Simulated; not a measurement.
**GdTlS2: convergence with k mesh**

Crystal: GdTlS2.

```xyz
4
Lattice="2.0337 1.1741 7.4869 -2.0337 1.1741 7.4869 0.0000 -2.3483 7.4869" Properties=species:S:1:pos:R:3 pbc="T T T"
Tl    0.0000    0.0000   11.2304
Gd    0.0000    0.0000    0.0000
S     0.0000    0.0000   16.4716
S     0.0000    0.0000    5.9892
```

The cell comes from a database or a generator and needn't be the stable form of this composition.

```yaml
Program: an electronic-structure code
Task: convergence study
Functional: PBEsol
Potentials_or_basis: built-in PAW
Cutoff: "420 eV (not typed: the program's choice for these potentials)"
k_mesh: 3 × 3 × 3
Occupations: gaussian, width 0.1 eV
Spin: non-collinear spin, ferromagnetic start, spin-orbit coupling
Starting_moments: "[[0.0, 0.0, 0.0], [4.95, 4.95, 0.0], [0.0, 0.0, 0.0], [0.0, 0.0, 0.0]] μB"
```

These are the settings of the first run; the series varies k mesh, with any setting tied to it.

Hardware: 2 threads of Arm Neoverse V2, on a shared host.

Q: The values tried are 3 × 3 × 3, 4 × 4 × 4, 5 × 5 × 5, 6 × 6 × 6, 7 × 7 × 7, 9 × 9 × 9, loosest first. From which on does the energy stay within 1 meV/atom of the tightest run that finished?

A: From 6 × 6 × 6 on.

```
   k mesh  energy less the tightest run, at zero smearing (meV/atom)  pressure (GPa)  largest force (eV/Å)  absolute moment (μB)  gap on the mesh (eV)  SCF cycles  CPU time (s)  peak memory (GiB)
3 × 3 × 3                                                      15.71           -2.25                 0.134                  6.97                 1.036          16            61               0.76
4 × 4 × 4                                                       3.24           -2.42                 0.084                  6.98                 0.621          17           140               0.89
5 × 5 × 5                                                       1.05           -2.45                 0.083                  6.99                 0.783          17           240                1.1
6 × 6 × 6                                                       0.25           -2.47                 0.086                  6.99                 0.622          17           400                1.4
7 × 7 × 7                                                       0.00           -2.47                 0.086                  6.99                 0.706          17           610                1.8
9 × 9 × 9                                      timed out after 640 s               -                     -                     -                     -           -             -                  -
```

Against the tightest run, the pressure stays within 0.1 GPa from 4 × 4 × 4 on; the largest force stays within 0.005 eV/Å from 4 × 4 × 4 on; the absolute moment stays within 0.02 μB from 4 × 4 × 4 on. Not settled before the last step: the gap on the mesh (to 0.01 eV). Meshes of other sizes hit other points, so gaps and Fermi surfaces needn't settle smoothly. The tightest run that finished is the yardstick and may itself not be fully converged.

Caveat, for the tightest run too: odd divisions of the mesh miss points on the zone boundary, where band edges often lie, so the gap on the mesh can be too wide; a cell with one magnetic atom can't hold antiferromagnetic order, which such compounds often take; without U or exact exchange the f levels are misplaced, which can shift volumes; the PAW data sets come from PBE, with cores solved anew for the run's functional, which leaves a small shift of forces and pressure; the thresholds are loose for stress. The state reached can hang on the start; a lower one may exist.
